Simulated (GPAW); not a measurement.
A run of GPAW 26.7.0 is set up as follows.

Contents of run.py:

```python
from ase.filters import FrechetCellFilter
from ase.io import read, write
from ase.optimize import LBFGS
from gpaw import GPAW, PW

atoms = read('NbC.xyz')

calc = GPAW(mode=PW(800),
            xc='revPBE',
            kpts={'size': (10, 10, 10), 'gamma': True},
            occupations={'name': 'fermi-dirac', 'width': 0.05},
            nbands=19,
            convergence={'density': 1e-05, 'forces': 0.0001},
            maxiter=150,
            txt='gpaw.txt')
atoms.calc = calc
opt = LBFGS(FrechetCellFilter(atoms), trajectory='relax.traj', logfile='-')
done = opt.run(fmax=0.02, steps=60)
calc.write('gs.gpw')
write('result.traj', atoms)
print('Converged:', done)
print('Cell:', atoms.cell.cellpar().round(4))
print('Volume:', round(atoms.get_volume(), 4))
print(atoms.get_scaled_positions().round(5))
```

Contents of NbC.xyz:

```xyz
2
Lattice="0.0000000000 2.2345500000 2.2345500000 2.2345500000 0.0000000000 2.2345500000 2.2345500000 2.2345500000 0.0000000000" Properties=species:S:1:pos:R:3 pbc="T T T"
Nb     0.0000000000      0.0000000000      0.0000000000
C      2.2345500000      2.2345500000      2.2345500000
```

Potentials or basis: the program's PAW data sets (release 1.2.1) made for this functional, pw.

The run is started by

```console
$ OMP_NUM_THREADS=1 python run.py
```

Problem. Predict the band gap on the k mesh.

Solution. None (metal or under the smearing width).

Problem. Estimate the space group after relaxing (to 0.05 Å).

Solution. Fm-3m (No. 225).

The path:
```tsv
step	energy change (eV)	largest force (eV/Å)	pressure (GPa)	volume (Å³)
1	0.0000	0.0000	4.77	22.32
2	-0.0038	0.0000	2.57	22.47
3	-0.0056	0.0000	0.04	22.66
```

Caveat: the real-space grid changes only in steps as the cell moves. Zero-point motion and thermal expansion aren't in these numbers.

Timing: the revPBE cell relaxation behind this (2 atoms in its input) took 64 s on one thread of Arm Neoverse V1. The host was shared, so the time is rough.
